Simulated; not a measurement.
Density of states of Rb3Sb (P6_3/mmc, a = 6.421 Å, b = 6.421 Å, c = 11.376 Å, α = 90.00°, β = 90.00°, γ = 120.00°), in states per eV and primitive cell, averaged over bins of 0.4 eV. All numbers below come from DFT PBE, scalar-relativistic, plane waves, PAW.

Plane waves to 420 eV, a k mesh through Γ of 6×6×4 on the computed 8-atom cell and Gaussian smearing (0.01 eV); no spin polarisation.

The cell is relaxed at this level. The states (both spins) are summed by tetrahedra on a 9×9×6 mesh at the self-consistent density. Energies are bin centres; the table starts no lower than −8 eV and ends at 6 eV, or lower where the solved bands end.

The gap is 0.08 eV at this level, with the zero inside it.

```tsv
E − E_F (eV)	total	Sb 5p	Rb 5s	Sb 5s	Rb 4p
-7.05	10.00	0.00	0.92	8.85	0.17
-6.65	0.00	0.00	0.00	0.00	0.00
-6.25	0.00	0.00	0.00	0.00	0.00
-5.85	0.00	0.00	0.00	0.00	0.00
-5.45	0.00	0.00	0.00	0.00	0.00
-5.05	0.00	0.00	0.00	0.00	0.00
-4.65	0.00	0.00	0.00	0.00	0.00
-4.25	0.00	0.00	0.00	0.00	0.00
-3.85	0.00	0.00	0.00	0.00	0.00
-3.45	0.00	0.00	0.00	0.00	0.00
-3.05	0.00	0.00	0.00	0.00	0.00
-2.65	0.00	0.00	0.00	0.00	0.00
-2.25	0.00	0.00	0.00	0.00	0.00
-1.85	0.00	0.00	0.00	0.00	0.00
-1.45	0.00	0.00	0.00	0.00	0.00
-1.05	6.95	3.86	2.67	0.12	0.09
-0.65	6.40	4.21	1.86	0.06	0.09
-0.25	16.65	14.60	1.03	0.02	0.21
0.15	0.03	0.01	0.01	0.00	0.00
0.55	0.25	0.08	0.12	0.03	0.00
0.95	0.72	0.23	0.33	0.07	0.01
1.35	6.24	1.09	3.25	0.20	0.07
1.75	2.66	0.37	1.10	0.04	0.02
2.15	4.89	0.39	2.99	0.12	0.03
2.55	8.36	0.72	3.63	0.11	0.03
2.95	9.86	0.91	2.87	0.07	0.03
3.35	10.80	0.27	0.90	0.03	0.01
3.75	12.23	0.26	0.72	0.03	0.01
4.15	10.99	0.32	1.12	0.06	0.01
4.55	8.34	0.17	0.56	0.02	0.01
```

The columns after the total are the main Löwdin projections on the occupied valence shells of the potentials; 1 other is left out. The rest of the total lies in those, in shells that are empty in the free atom, which aren't projected, and between the atoms.

Spin-orbit coupling is left out, which matters for the bands of heavy elements.

Whether Rb3Sb exists in this form wasn't checked.

Cost: 3 timed runs behind this needed 4.5 s to 2 min of wall time each, on 1 to 2 threads of Arm Neoverse V1 (where recorded). Among them: PBE single point, 2 min on 2 threads. Launch command of the longest: `dft run input.yaml --threads 2 --pin off --max-ram 5120MiB --backend cpu --events-out ev --progress --plain --runs-dir out`. Some hosts were shared with other jobs. The program was a development build.
